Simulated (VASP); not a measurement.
# Find the fault: MnO, elastic tensor

MnO, R-3m (no. 166), 4 atoms in the cell. PBEsol, DFT+U, elastic tensor by finite differences; PAW potentials Mn_pv, O (PBE set).

VASP stops with «VASP internal routines have requested a change of the k-point set. Unfortunately, this is only possible if NPAR=number of nodes. Please remove the tag NPAR from the INCAR file and restart the calculation».

The input:

INCAR:
```
PREC     = Accurate       # precision mode
ENCUT    = 600            # plane-wave cutoff, eV
EDIFF    = 1E-7           # SCF threshold, eV
ISMEAR   = 0              # smearing method
SIGMA    = 0.02           # smearing width, eV
LREAL    = F              # projectors in reciprocal space
LASPH    = T              # aspherical terms in the spheres
ALGO     = Normal         # electronic algorithm
NELM     = 120            # most SCF steps
LWAVE    = F              # write WAVECAR
LCHARG   = F              # write CHGCAR
GGA      = PS             # functional
ISPIN    = 2              # spin polarisation
MAGMOM   = 4 -4 0 0       # initial moments
LORBIT   = 11             # projections on sites
LMAXMIX  = 4              # l up to which the mixer works
LDAU     = T              # DFT+U
LDAUTYPE = 2            
LDAUL    = 2 -1           # shell
LDAUU    = 3.9 0          # U, eV
LDAUJ    = 0 0          
IBRION   = 6              # ionic algorithm
NFREE    = 2            
POTIM    = 0.015          # step
NSW      = 1              # ionic steps
ISIF     = 3              # what is computed and relaxed
KPAR     = 1            
NCORE    = 2             
```

KPOINTS:
```
Automatic mesh
0
Gamma
  8 8 8
  0 0 0
```

POSCAR:
```
MnO
1.0
    4.3957071364      2.1640903854      2.1640903854
    2.1640903854      4.3957071364      2.1640903854
    2.1640903854      2.1640903854      4.3957071364
Mn O
2 2
Direct
    0.0000000000      0.0000000000      0.0000000000
    0.5000000000      0.5000000000      0.5000000000
    0.2500000000      0.2500000000      0.2500000000
    0.7500000000      0.7500000000      0.7500000000
```

Commands:
```
cat potpaw_PBE.64/Mn_pv/POTCAR potpaw_PBE.64/O/POTCAR > POTCAR
mpirun -np 4 vasp_std > vasp.out
```

## Answer

Cause: band parallelism (NCORE) with strains that lower the symmetry. The strains lower the symmetry, so the set of k points changes, which VASP can't do with NCORE above 1.

Changes that mend it:
```
- KPAR = 1
- NCORE = 2
+ KPAR = 4
```

Run times: 3 timed runs behind this (inputs of 4 atoms; 1 unconverged or failed) lasted 2.7 min to 1.9 h of wall time each, on 4 MPI ranks of Intel Xeon Platinum 8375C (Ice Lake). For example: PBEsol+U relaxation, 1.9 h. The hosts were shared, so the times are rough.
